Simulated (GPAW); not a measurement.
Wanted: an ASE script for a GPAW 26.7.0 run.

| Item | Value |
| --- | --- |
| Task | band structure |
| Functional | PBEsol |
| Potentials or basis | PAW data sets generated in the run's folder for this functional |
| Cutoff | 800 eV |
| Basis | pw |
| k mesh | 6 × 6 × 6 |
| Occupations | fermi-dirac, width 0.05 eV |
| Spin | collinear spin, ferromagnetic start |
| Starting moments | [0.0, 3.0, 0.0, 0.0, 0.0] μB |
| Maxiter | 150 |
| Band path | GXMGRX,MR |
| Band points | 60 |

Crystal: SrFeO3.

```
Sr Fe O
1.0
     3.82881    0.00000    0.00000
     0.00000    3.82881    0.00000
     0.00000    0.00000    3.82881
Sr Fe O
1 1 3
Direct
  0.00000 0.00000 0.00000
  0.50000 0.50000 0.50000
  0.50000 0.50000 0.00000
  0.50000 0.00000 0.50000
  0.00000 0.50000 0.50000
```

The cell is a database's computed one.

These files were run (other wordings do the same):

run.py

```python
from ase import Atoms
from ase.dft.bandgap import bandgap
from ase.io import write
from ase.units import GPa
from gpaw import GPAW, PW, setup_paths

setup_paths.insert(0, '.')

atoms = Atoms(['Sr', 'Fe', 'O', 'O', 'O'],
              cell=[[3.8288137933, 0.0, 0.0],
                    [0.0, 3.8288137933, 0.0],
                    [0.0, 0.0, 3.8288137933]],
              scaled_positions=[[0.0, 0.0, 0.0],
                                [0.5, 0.5, 0.5],
                                [0.5, 0.5, 0.0],
                                [0.5, 0.0, 0.5],
                                [0.0, 0.5, 0.5]],
              pbc=True)
atoms.set_initial_magnetic_moments([0.0, 3.0, 0.0, 0.0, 0.0])

calc = GPAW(mode=PW(800),
            xc='PBEsol',
            kpts={'size': (6, 6, 6), 'gamma': True},
            occupations={'name': 'fermi-dirac', 'width': 0.05},
            nbands=33,
            convergence={'density': 1e-05, 'energy': 1e-05},
            maxiter=150,
            txt='gpaw.txt')
atoms.calc = calc
energy = atoms.get_potential_energy()
forces = atoms.get_forces()
stress = atoms.get_stress()
calc.write('gs.gpw')
write('result.traj', atoms)
print(f'Energy: {energy:.6f} eV')
print('Forces (eV/A):')
print(forces.round(4))
print('Stress (GPa):', (stress / GPa).round(3))
print('Moments:', calc.get_magnetic_moments().round(3))
print('Fermi level:', round(calc.get_fermi_level(), 4), 'eV')
print(f'Gap: {bandgap(calc)[0]:.4f} eV, direct: {bandgap(calc, direct=True)[0]:.4f} eV')

path = atoms.cell.bandpath('GXMGRX,MR', npoints=60, eps=1e-4)
bs_calc = calc.fixed_density(kpts=path, symmetry='off', nbands=48,
                             convergence={'bands': 'CBM+6.0', 'eigenstates': 1e-6}, txt='bands.txt')
bs = bs_calc.band_structure()
bs.write('bs.json')
print(f'Gap on the path: {bandgap(bs_calc)[0]:.4f} eV')
```

Potentials or basis: PAW data sets generated in the run's folder for this functional, pw.

Launch:

```console
$ gpaw-setup -f PBEsol Fe O Sr
$ OMP_NUM_THREADS=1 python run.py
```

Results of the run:

```
Pressure                : -3.6 GPa
Band gap along the path : none (metal or under the smearing width)
Net moment              : 3.36 μB per cell
Site moments            : Sr +0.01; Fe +2.75; O +0.11 μB
```

Caveat: a cell with one magnetic atom can't hold antiferromagnetic order, which such compounds often take; semilocal functionals often make such compounds metallic where correlation or magnetic order opens a gap, which also shifts bond lengths.

It took 6 min on 1 thread of Intel(R) Xeon(R) Processor @ 2.50GHz (Skylake/Cascade Lake), with other jobs on the host, peak memory 0.61 GiB.
